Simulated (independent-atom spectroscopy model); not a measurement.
Simulated ion backscattering from a thin film (Rutherford cross sections with L'Ecuyer screening, mean atomic weights, no energy loss or resonances); ideal resolution, and atoms about as light as the ion give no peak. Conditions: 3 MeV ⁷Li ions, scattering angle 150°.

Q: Every element of the compound shows at least one peak. Which elements are present, and in what ratio?

```
energy (keV)  relative intensity
        2058               100.0
        2250                83.7
```

In this model the signal per atom, relative to the largest, is 0.597 for the peak at 2058, 1.00 for the peak at 2250.

A: ZrGa₂. Assignments: 2058 Ga, 2250 Zr. Intensity over signal per atom gives Ga 100.0/0.597 ≈ 170, Zr 83.7/1.00 ≈ 84, in the ratio 2 : 1.
